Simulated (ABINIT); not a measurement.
# HfO2 (Fm-3m) in ABINIT: further runs, part 2 of 3

ABINIT 10.8.3 (patched build).

**4. Dielectric tensor, LDA**

The input, run.abi:

```
ndtset 3

pp_dirpath "./"
pseudos "Hf.upf, O.upf"

acell 3*1.0 Angstrom
rprim
     0.0000000000     2.5575000000     2.5575000000
     2.5575000000     0.0000000000     2.5575000000
     2.5575000000     2.5575000000     0.0000000000
ntypat 2
znucl 72 8
natom 3
typat 1 2 2
xred
            0.0            0.0            0.0
            3/4            3/4            3/4
            1/4            1/4            1/4

ecut 35.0

ngkpt 4 4 4
nshiftk 4
shiftk
     0.5000000000     0.5000000000     0.5000000000
     0.5000000000     0.0000000000     0.0000000000
     0.0000000000     0.5000000000     0.0000000000
     0.0000000000     0.0000000000     0.5000000000

ixc 7

nband 12
occopt 1

nstep 80
diemac 6.0

prteig 0
prtebands 0
prtwf 0
prtden 0
prtpot 0

kptopt1 1
tolvrs1 1.0e-15
prtwf1 1

iscf2 -3
rfelfd2 2
rfdir2 1 1 1
getwfk2 1
kptopt2 2
nqpt2 1
qpt2 0.0 0.0 0.0
tolwfr2 1.0e-18
prtwf2 1

rfelfd3 3
rfdir3 1 1 1
getwfk3 1
getddk3 2
kptopt3 2
nqpt3 1
qpt3 0.0 0.0 0.0
tolvrs3 1.0e-8
```

The input, mrgddb.in:

```
merged_DDB
HfO2
2
runo_DS1_DDB
runo_DS3_DDB
```

The input, anaddb.abi:

```
ddb_filepath "merged_DDB"
output_file "anaddb.abo"
outdata_prefix "ana"
asr 2
chneut 1
dipdip 1
dieflag 2
enunit 0
```

Potentials or basis: PseudoDojo NC SR LDA v0.4.1 standard.

Run with:

```
$ abinit run.abi > log 2>&1
$ mrgddb < mrgddb.in > mrgddb.log 2>&1
$ anaddb anaddb.abi > anaddb.log 2>&1
```

run.abo:

```text
.Version 10.8.3 of ABINIT
 DATASET    1 : space group Fm -3 m (#225); Bravais cF (face-center cubic)
================================================================================
 Values of the parameters that define the memory need for DATASET  1.
     intxc =       0    ionmov =       0      iscf =       7    lmnmax =       8
     lnmax =       8     mgfft =      40  mpssoang =       4    mqgrid =    3001
     natom =       3  nloc_mem =       1    nspden =       1   nspinor =       1
    nsppol =       1      nsym =      48    n1xccc =    2501    ntypat =       2
    occopt =       1   xclevel =       1
       mpw =        2239          nfft =       64000          nkpt =          10
================================================================================
================================================================================

 DATASET    2 : space group Fm -3 m (#225); Bravais cF (face-center cubic)
================================================================================
 Values of the parameters that define the memory need for DATASET  2 (RF).
     intxc =       0      iscf =      -3    lmnmax =       8     lnmax =       8
     mgfft =      40  mpssoang =       4    mqgrid =    3001     natom =       3
  nloc_mem =       1    nspden =       1   nspinor =       1    nsppol =       1
      nsym =      48    n1xccc =    2501    ntypat =       2    occopt =       1
   xclevel =       1
      nfft =       64000          nkpt =         128
================================================================================
================================================================================

 DATASET    3 : space group Fm -3 m (#225); Bravais cF (face-center cubic)
================================================================================
 Values of the parameters that define the memory need for DATASET  3 (RF).
     intxc =       0      iscf =       7    lmnmax =       8     lnmax =       8
     mgfft =      40  mpssoang =       4    mqgrid =    3001     natom =       3
  nloc_mem =       1    nspden =       1   nspinor =       1    nsppol =       1
      nsym =      48    n1xccc =    2501    ntypat =       2    occopt =       1
   xclevel =       1
      nfft =       64000          nkpt =         128
================================================================================
================================================================================

--------------------------------------------------------------------------------
------------- Echo of variables that govern the present computation ------------
--------------------------------------------------------------------------------
 -outvars: echo values of preprocessed input variables --------
            acell      1.8897261259E+00  1.8897261259E+00  1.8897261259E+00 Bohr
              amu      1.78490000E+02  1.59994000E+01
           diemac      6.00000000E+00
             ecut      3.50000000E+01 Hartree
           getddk1          0
           getddk2          0
           getddk3          2
           getwfk1          0
           getwfk2          1
           getwfk3          1
             iscf1          7
             iscf2         -3
             iscf3          7
              ixc           7
           jdtset        1    2    3
                       outvar_i_n : Printing only first  50 k-points.
           kptopt1          1
           kptopt2          2
           kptopt3          2
         kptrlatt        4   -4    4     -4    4    4     -4   -4    4
          kptrlen      3.86637965E+01
            natom           3
            nband1         12
            nband2         12
            nband3         12
[... 515 lines left out ...]
 ETOT  4  -96.945084134047     -4.970E-03 1.030E-04 4.443E+00
 ETOT  5  -96.946448274409     -1.364E-03 1.145E-05 9.391E-01
 ETOT  6  -96.946802858108     -3.546E-04 8.819E-07 2.608E-03
 ETOT  7  -96.946804553745     -1.696E-06 1.232E-07 7.922E-05
 ETOT  8  -96.946804553061      6.839E-10 7.562E-10 9.098E-05
 ETOT  9  -96.946804583983     -3.092E-08 1.414E-10 9.193E-07
 ETOT 10  -96.946804584375     -3.914E-10 8.274E-12 4.351E-08
 ETOT 11  -96.946804584390     -1.538E-11 3.425E-13 7.361E-10

 At SCF step   11       vres2   =  7.36E-10 < tolvrs=  1.00E-08 =>converged.
-open ddk wf file :runo_DS2_1WF10
-open ddk wf file :runo_DS2_1WF11
-open ddk wf file :runo_DS2_1WF12
================================================================================

 ----iterations are completed or convergence reached----

 Mean square residual over all n,k,spin=   14.559E-15; max=  34.248E-14

 2DEtotal=   -0.9694680458E+02 Ha. Also 2DEtotal=   -0.263805694486E+04 eV
    (  non-var. 2DEtotal :   -9.6946804284E+01 Ha)
================================================================================

 ---- first-order wavefunction calculations are completed ----

 ==> Compute Derivative Database <==
 The violation of the charge neutrality conditions
 by the effective charges is as follows :
    atom        electric field
 displacement     direction
       1               1        0.011924        0.000000
       1               2        0.000000        0.000000
       1               3        0.000000        0.000000
       2               1        0.000000        0.000000
       2               2        0.011924        0.000000
       2               3       -0.000000        0.000000
       3               1       -0.000000        0.000000
       3               2       -0.000000        0.000000
       3               3        0.011924        0.000000

 Effective charge tensors after
 imposition of the charge neutrality (if requested by user),
 and eventual restriction to some part :
   atom    displacement
         1         1    5.496742E+00    1.003993E-15    5.164410E-16
         1         2    1.158141E-16    5.496742E+00   -5.114124E-16
         1         3   -1.158141E-16   -1.003993E-15    5.496742E+00
         2         1   -2.748371E+00    3.861821E-16    6.299579E-16
         2         2   -5.790712E-17   -2.748371E+00   -6.324721E-16
         2         3    5.790712E-17   -3.861821E-16   -2.748371E+00
         3         1   -2.748371E+00   -1.390175E-15   -1.146399E-15
         3         2   -5.790712E-17   -2.748371E+00    1.143885E-15
         3         3    5.790712E-17    1.390175E-15   -2.748371E+00
 Now, the imaginary part of the dynamical matrix is zeroed

  Dielectric tensor, in cartesian coordinates,
     j1       j2             matrix element
  dir pert dir pert     real part    imaginary part

   1    5   1    5         5.2567471729        -0.0000000000

   2    5   2    5         5.2567471729        -0.0000000000

   3    5   3    5         5.2567471729        -0.0000000000

  Effective charges, in cartesian coordinates,
  (from electric field response)
   if specified in the inputs, charge neutrality has been imposed
     j1       j2             matrix element
  dir pert dir pert     real part    imaginary part

   1    1   1    5         5.4967417810         0.0000000000
   1    2   1    5        -2.7483708907         0.0000000000
   1    3   1    5        -2.7483708907         0.0000000000

   2    1   2    5         5.4967417810         0.0000000000
   2    2   2    5        -2.7483708907         0.0000000000
   2    3   2    5        -2.7483708907         0.0000000000

   3    1   3    5         5.4967417810         0.0000000000
   3    2   3    5        -2.7483708907         0.0000000000
   3    3   3    5        -2.7483708907         0.0000000000

== END DATASET(S) ==============================================================
================================================================================

 -outvars: echo values of variables after computation  --------
            acell      1.8897261259E+00  1.8897261259E+00  1.8897261259E+00 Bohr
           etotal1    -8.9701181944E+01
           etotal2    -3.1940196329E+01
           etotal3    -9.6946804584E+01
            fcart1    -0.0000000000E+00 -0.0000000000E+00 -0.0000000000E+00
                      -0.0000000000E+00 -0.0000000000E+00 -0.0000000000E+00
                      -0.0000000000E+00 -0.0000000000E+00 -0.0000000000E+00
            fcart3     0.0000000000E+00  0.0000000000E+00  0.0000000000E+00
                       0.0000000000E+00  0.0000000000E+00  0.0000000000E+00
                       0.0000000000E+00  0.0000000000E+00  0.0000000000E+00
            rprim      0.0000000000E+00  2.5575000000E+00  2.5575000000E+00
                       2.5575000000E+00  0.0000000000E+00  2.5575000000E+00
                       2.5575000000E+00  2.5575000000E+00  0.0000000000E+00
           strten1     8.0327457317E-04  8.0327457317E-04  8.0327457317E-04
                       0.0000000000E+00  0.0000000000E+00  0.0000000000E+00
           strten3     0.0000000000E+00  0.0000000000E+00  0.0000000000E+00
                       0.0000000000E+00  0.0000000000E+00  0.0000000000E+00
           xangst      0.0000000000E+00  0.0000000000E+00  0.0000000000E+00
                       3.8362500000E+00  3.8362500000E+00  3.8362500000E+00
                       1.2787500000E+00  1.2787500000E+00  1.2787500000E+00
             xred      0.0000000000E+00  0.0000000000E+00  0.0000000000E+00
                       7.5000000000E-01  7.5000000000E-01  7.5000000000E-01
                       2.5000000000E-01  2.5000000000E-01  2.5000000000E-01
 Calculation completed.
```

Results:

```
Free energy                             : -2440.8935 eV
Electronic dielectric tensor (diagonal) : 5.26
Born charges (mean of the diagonal)     : Hf +5.50; O -2.75 e
```

Electronic dielectric tensor:
```
5.26 0.00 0.00
0.00 5.26 0.00
0.00 0.00 5.26
```

Born effective charge tensors (e):
atom 1, Hf
```
5.50 0.00 0.00
0.00 5.50 0.00
0.00 0.00 5.50
```
atom 2, O
```
-2.75  0.00  0.00
 0.00 -2.75  0.00
 0.00  0.00 -2.75
```
atom 3, O
```
-2.75  0.00  0.00
 0.00 -2.75  0.00
 0.00  0.00 -2.75
```

 The run has no spin-orbit coupling, so splittings on Hf are missing.

[end of part 2 of 3]
